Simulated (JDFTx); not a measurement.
# LiBr (Fm-3m) in JDFTx: reference runs

Reference runs on LiBr: the cell as given.

All numbers are computed with JDFTx 1.7.0 (patched build); they aren't measurements. Logs are shortened: lines on timing, memory, paths and dates and some standing lists are left out, and cuts for length are marked. The log counts tension as positive stress, the text compression.

### Step 1. The crystal as given

Symmetry: Fm-3m, No. 225, cubic system. Conventional cell: a = 5.501 Å, b = 5.501 Å, c = 5.501 Å, α = 90.00°, β = 90.00°, γ = 90.00°. Br (site symmetry m-3m) is surrounded by 6 Li at 2.75 Å. Li (site symmetry m-3m) is surrounded by 6 Br at 2.75 Å.

### Step 2. Single point, PBEsol

Input file LiBr.in:

```
lattice \
    0.0000000000     5.1979751647     5.1979751647 \
    5.1979751647     0.0000000000     5.1979751647 \
    5.1979751647     5.1979751647     0.0000000000
coords-type Lattice
ion Br     0.5000000000     0.5000000000     0.5000000000 1
ion Li     0.0000000000     0.0000000000     0.0000000000 1

ion-species pseudo/Br.upf
ion-species pseudo/Li.upf
elec-cutoff 37 296
elec-ex-corr gga-PBEsol
kpoint-folding 8 8 8
elec-smearing Fermi 0.0018374661
elec-n-bands 10
electronic-SCF nIterations 100 energyDiffThreshold 1e-09
electronic-minimize nIterations 30 energyDiffThreshold 1e-7
converge-empty-states yes
forces-output-coords Cartesian

dump-name run.$VAR
dump End Ecomponents EigStats BandEigs Kpoints Forces Stress
```

Potentials or basis: PseudoDojo-SR-PBEsol-0.4.1-standard with smoothed tails.

Started as:

```bash
> jdftx -c 1 -i LiBr.in -o LiBr.out
```

Log:

```text
*************** JDFTx 1.7.0 (patched build) ***************

[... 9 lines left out ...]
---------- Initializing the Grid ----------
R =
[            0      5.19798      5.19798  ]
[      5.19798            0      5.19798  ]
[      5.19798      5.19798            0  ]
unit cell volume = 280.888
G =
[  -0.604388   0.604388   0.604388  ]
[   0.604388  -0.604388   0.604388  ]
[   0.604388   0.604388  -0.604388  ]
Minimum fftbox size, Smin = [  60  60  60  ]
Chosen fftbox size, S = [  60  60  60  ]

---------- Initializing tighter grid for wavefunction operations ----------
R =
[            0      5.19798      5.19798  ]
[      5.19798            0      5.19798  ]
[      5.19798      5.19798            0  ]
unit cell volume = 280.888
G =
[  -0.604388   0.604388   0.604388  ]
[   0.604388  -0.604388   0.604388  ]
[   0.604388   0.604388  -0.604388  ]
Minimum fftbox size, Smin = [  44  44  44  ]
Chosen fftbox size, S = [  48  48  48  ]

---------- Exchange Correlation functional ----------
Initalized PBEsol GGA exchange.
Initalized PBEsol GGA correlation.

---------- Setting up pseudopotentials ----------
Width of ionic core gaussian charges (only for fluid interactions / plotting) set to 0

Reading pseudopotential file 'pseudo/Br.upf':
  'Br' pseudopotential, 'PBESOL' functional
  Generated using ONCVPSP code by D. R. Hamann
  7 valence electrons, 2 orbitals, 6 projectors, 1001 radial grid points, with lMax = 2
    4S    l: 0   occupation:  2.0   eigenvalue: -0.739906
    4P    l: 1   occupation:  5.0   eigenvalue: -0.288675
  Core radius for overlap checks: 1.88 bohrs.

Reading pseudopotential file 'pseudo/Li.upf':
  'Li' pseudopotential, 'PBESOL' functional
  Generated using ONCVPSP code by D. R. Hamann
  3 valence electrons, 2 orbitals, 4 projectors, 1001 radial grid points, with lMax = 1
    1S    l: 0   occupation:  2.0   eigenvalue: -1.887917
    2S    l: 0   occupation:  1.0   eigenvalue: -0.103704
  Core radius for overlap checks: 1.34 bohrs.

Initialized 2 species with 2 total atoms.

Folded 1 k-points by 8x8x8 to 512 k-points.

---------- Setting up k-points, bands, fillings ----------
Reduced to 29 k-points under symmetry.
Computing the number of bands and number of electrons
Calculating initial fillings.
nElectrons:  10.000000   nBands: 10   nStates: 29

----- Setting up reduced wavefunction bases (one per k-point) -----
average nbasis = 3019.205 , ideal nbasis = 3019.459

---------- Setting up ewald sum ----------
Optimum gaussian width for ewald sums = 2.360830 bohr.
Real space sum over 1331 unit cells with max indices [  5  5  5  ]
Reciprocal space sum over 2197 terms with max indices [  6  6  6  ]

---------- Allocating electronic variables ----------
Initializing wave functions:  linear combination of atomic orbitals
Note: number of bands (10) exceeds available atomic orbitals (6)
Br pseudo-atom occupations:   s ( 2 )  p ( 5 )
Li pseudo-atom occupations:   s ( 2 1 )
	FillingsUpdate:  mu: +0.224687600  nElectrons: 10.000000
LCAOMinimize: Iter:   0  F: -20.7855372481583700  |grad|_K:  1.876e-03  alpha:  1.000e+00
	FillingsUpdate:  mu: +0.218930090  nElectrons: 10.000000
LCAOMinimize: Iter:   1  F: -20.7892199130446826  |grad|_K:  2.230e-05  alpha:  7.041e-01  linmin:  1.611e-01  cgtest: -3.514e-01
	FillingsUpdate:  mu: +0.218950174  nElectrons: 10.000000
LCAOMinimize: Iter:   2  F: -20.7892205007299928  |grad|_K:  8.066e-06  alpha:  9.489e-01  linmin: -7.088e-04  cgtest:  3.832e-01
LCAOMinimize: Encountered beta<0, resetting CG.
	FillingsUpdate:  mu: +0.218973487  nElectrons: 10.000000
LCAOMinimize: Iter:   3  F: -20.7892205659929523  |grad|_K:  1.322e-07  alpha:  6.918e-01  linmin: -9.362e-04  cgtest:  2.268e-03
LCAOMinimize: Converged (|Delta F|<1.000000e-06 for 2 iters).

-------- Electronic minimization -----------
Will mix electronic density at each iteration.
	FillingsUpdate:  mu: +0.218973487  nElectrons: 10.000000
	FillingsUpdate:  mu: +0.200192395  nElectrons: 10.000000
SCF: Cycle:  0   F: -20.811740130414670   dF: -2.252e-02   |Residual|: 5.865e-02   |deigs|: 1.907e-01
	FillingsUpdate:  mu: +0.196033295  nElectrons: 10.000000
SCF: Cycle:  1   F: -20.816278733801163   dF: -4.539e-03   |Residual|: 2.060e-02   |deigs|: 1.100e-02
	FillingsUpdate:  mu: +0.193630983  nElectrons: 10.000000
SCF: Cycle:  2   F: -20.816975459423606   dF: -6.967e-04   |Residual|: 5.035e-03   |deigs|: 5.757e-03
	FillingsUpdate:  mu: +0.193152437  nElectrons: 10.000000
SCF: Cycle:  3   F: -20.816979311228302   dF: -3.852e-06   |Residual|: 7.637e-04   |deigs|: 1.494e-03
	FillingsUpdate:  mu: +0.193124423  nElectrons: 10.000000
SCF: Cycle:  4   F: -20.816979724597729   dF: -4.134e-07   |Residual|: 3.375e-04   |deigs|: 2.303e-04
	FillingsUpdate:  mu: +0.193174349  nElectrons: 10.000000
SCF: Cycle:  5   F: -20.816979804360788   dF: -7.976e-08   |Residual|: 4.063e-05   |deigs|: 8.689e-05
	FillingsUpdate:  mu: +0.193182045  nElectrons: 10.000000
SCF: Cycle:  6   F: -20.816979815387654   dF: -1.103e-08   |Residual|: 2.292e-05   |deigs|: 4.151e-05
	FillingsUpdate:  mu: +0.193189878  nElectrons: 10.000000
SCF: Cycle:  7   F: -20.816979818682100   dF: -3.294e-09   |Residual|: 4.272e-06   |deigs|: 3.405e-05
	FillingsUpdate:  mu: +0.193189607  nElectrons: 10.000000
SCF: Cycle:  8   F: -20.816979819590994   dF: -9.089e-10   |Residual|: 1.516e-06   |deigs|: 3.195e-05
	FillingsUpdate:  mu: +0.193189784  nElectrons: 10.000000
SCF: Cycle:  9   F: -20.816979819934566   dF: -3.436e-10   |Residual|: 6.164e-07   |deigs|: 3.635e-05
SCF: Converged (|Delta E|<1.000000e-09 for 2 iters).

Setting wave functions to eigenvectors of Hamiltonian
Converging empty states (this may take a while): |deigs|: 5.003e-04

# Stress tensor in Cartesian coordinates [Eh/a0^3]:
[  4.44567e-05            0            0  ]
[            0  4.44567e-05            0  ]
[            0            0  4.44567e-05  ]

# Ionic positions in lattice coordinates:
ion Br   0.500000000000000   0.500000000000000   0.500000000000000 1
ion Li   0.000000000000000   0.000000000000000   0.000000000000000 1

# Forces in Cartesian coordinates:
force Br  -0.000000000000000   0.000000000000000  -0.000000000000000 1
force Li  -0.000000000000000   0.000000000000000   0.000000000000000 1

# Energy components:
   Eewald =      -14.9909710794173776
       EH =        3.2489953122749737
     Eloc =      -11.7306357478067529
      Enl =       -2.2623170089754927
      Exc =       -6.8072122909229531
 Exc_core =        2.1674715996969636
       KE =        9.5576893952160784
-------------------------------------
     Etot =      -20.8169798199345664
       TS =        0.0000000000000001
-------------------------------------
        F =      -20.8169798199345664

IonicMinimize: Iter:   0  F: -20.816979819934566  |grad|_K:        nan
IonicMinimize: None of the convergence criteria satisfied after 0 iterations.

#--- Lowdin population analysis ---
# oxidation-state Br -0.564
# oxidation-state Li +0.633

Dumping 'run.eigStats' ...
	eMin: -1.534546 at state 0 ( [ +0.000000 +0.000000 +0.000000 ] spin 0 )
	HOMO: +0.071042 at state 0 ( [ +0.000000 +0.000000 +0.000000 ] spin 0 )
	mu  : +0.193190
	LUMO: +0.246153 at state 0 ( [ +0.000000 +0.000000 +0.000000 ] spin 0 )
	eMax: +0.582398 at state 28 ( [ +0.250000 +0.500000 -0.250000 ] spin 0 )
	HOMO-LUMO gap: +0.175111
	Optical gap  : +0.175111 at state 0 ( [ +0.000000 +0.000000 +0.000000 ] spin 0 )
Done!
[note: mu as printed may lie anywhere between the filled and the empty levels]
```

Wall time 49 s (1 thread of Arm Neoverse V2, shared host); peak memory 0.11 GiB.

What came out:

```yaml
Free_energy: -566.4589 eV
Pressure: -1.3 GPa
Band_gap_on_the_k_mesh: 4.77 eV, direct
Loewdin_charges: Br -0.56; Li +0.63 e
```

Expect the measured gap to be larger: semilocal functionals such as PBEsol lack the derivative discontinuity.
